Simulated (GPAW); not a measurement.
Wanted: an ASE script for a GPAW 26.7.0 run.

```
Task                : optical spectrum
Functional          : GLLB-SC
Potentials or basis : the program's PAW data sets (release 1.2.1) made for this functional
Cutoff              : 450 eV
Basis               : pw
k mesh              : 7 × 7 × 7
Occupations         : fermi-dirac, width 0.05 eV
Spin                : no spin polarisation
Kernel              : RPA
Eta                 : 0.2 eV
Response ecut       : 40 eV
Scissors            : 0 eV
Maxiter             : 150
Response k mesh     : 21 × 21 × 21
Domega0             : 0.05 eV
Omega2              : 10 eV
Response bands      : 39
Directions          : ["x"]
Intraband           : yes
```

The structure of TaRu lies in POSCAR:

```
TaRu
1.0
    3.1870000000      0.0000000000      0.0000000000
    0.0000000000      3.1870000000      0.0000000000
    0.0000000000      0.0000000000      3.1870000000
Ta Ru
1 1
Direct
    0.5000000000      0.5000000000      0.5000000000
    0.0000000000      0.0000000000      0.0000000000
```

These files were run (other wordings do the same):

run.py

```python
from ase.dft.bandgap import bandgap
from ase.io import read, write
from gpaw import GPAW, PW
from gpaw.response.df import DielectricFunction

atoms = read('POSCAR')

calc = GPAW(mode=PW(450),
            xc='GLLBSC',
            kpts={'size': (7, 7, 7), 'gamma': True},
            occupations={'name': 'fermi-dirac', 'width': 0.05},
            nbands=28,
            convergence={'density': 1e-06},
            maxiter=150,
            txt='gpaw.txt')
atoms.calc = calc
energy = atoms.get_potential_energy()
calc.write('gs.gpw')
write('result.traj', atoms)
print('Fermi level:', round(calc.get_fermi_level(), 4), 'eV')
print(f'Gap: {bandgap(calc)[0]:.4f} eV, direct: {bandgap(calc, direct=True)[0]:.4f} eV')

dense = calc.fixed_density(kpts={'size': (21, 21, 21), 'gamma': True},
                           nbands=45, convergence={'bands': 39, 'eigenstates': 1e-7},
                           update_fermi_level=True, txt='dense.txt')
dense.write('dense.gpw', mode='all')

df = DielectricFunction('dense.gpw', frequencies={'type': 'nonlinear', 'domega0': 0.05, 'omega2': 10},
                        eta=0.2, ecut=40, nbands=39, rate='eta', txt='df.txt')
for direction in ['x']:
    df.get_dielectric_function(xc='RPA', direction=direction, filename=f'df_{direction}.csv')
```

Potentials or basis: the program's PAW data sets (release 1.2.1) made for this functional, pw.

Run with:

```console
$ OMP_NUM_THREADS=1 python run.py
```

It gave:

```yaml
Band_gap_on_the_k_mesh_Kohn-Sham_part_alone: none (metal or under the smearing width)
```

Caveat: the intraband term hangs on this k mesh; a model potential gives levels but no total energy; the long-wavelength limit can be off by several per cent where d states take part; response on these states lacks terms of the Hamiltonian; independent-particle spectra lack excitons.

Wall time 110 s on 1 thread of Arm Neoverse V2, on a shared host, peak memory 0.48 GiB.
